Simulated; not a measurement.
## Orbital character of the bands of K2Te

```yaml
crystal:
  lattice:
    - [0.00000, 4.07600, 4.07600]
    - [4.07600, 0.00000, 4.07600]
    - [4.07600, 4.07600, 0.00000]
  atoms:
    - { symbol: K, position: [0.25000, 0.25000, 0.25000] }
    - { symbol: K, position: [0.75000, 0.75000, 0.75000] }
    - { symbol: Te, position: [0.00000, 0.00000, 0.00000] }
```

Atom numbers follow the list: K1, K2, Te3.

The cell is COD entry 1011377, as deposited and not checked against the literature; nothing was relaxed.

No spin–orbit coupling, which matters for the heavy atoms here.

The calculation used an electronic-structure code, DFT, PBE, all-electron LAPW, scalar-relativistic.

The runs use a Γ-centred 9×9×9 k mesh, Fermi–Dirac smearing of 0.05 eV, basis error target 0.5 meV/atom, no spin polarisation.

Weights are projections on a minimal set of Löwdin-orthogonalised atomic shells, summed over atoms of an element; the rest lies outside that basis, and weights on diffuse cation s shells are inflated where empty shells are missing from it. Energies are in eV from the valence-band top.

Points: L (0.500, 0.500, 0.500), Γ (0.000, 0.000, 0.000).

```json
{"state": "L, -13.07 eV", "character": "?"}
{"state": "L, -13.04 eV (×3)", "character": "K 3p 99 %"}
{"state": "L, -13.03 eV (×2)", "character": "K 3p 100 %"}
{"state": "L, -8.40 eV", "character": "Te 5s 90 %, K 4s 8 %"}
{"state": "L, -0.71 eV", "character": "?"}
{"state": "L, 0.00 eV (×2)", "character": "Te 5p 97 %"}
{"state": "Γ, -13.08 eV (×3)", "character": "K 3p 100 %"}
{"state": "Γ, -12.98 eV (×3)", "character": "K 3p 100 %"}
{"state": "Γ, -8.53 eV", "character": "?"}
{"state": "Γ, -0.06 eV (×3)", "character": "?"}
```

Q: Give the missing entry: row "L, -0.71 eV", column "character".

A: Te 5p 72 %, K 4s 26 %.

Q: Fill in "character" for the row "Γ, -8.53 eV".

A: Te 5s 77 %, K 4s 22 %.

Q: Fill in "character" for the row "L, -13.07 eV".

A: K 3p 98 %.

Q: What belongs in the row "Γ, -0.06 eV (×3)", column "character"?

A: Te 5p 96 %.

Time and hardware: the run behind this (3 atoms in its input) took 28 s of wall time on one thread (processor not recorded). The program was a development build.
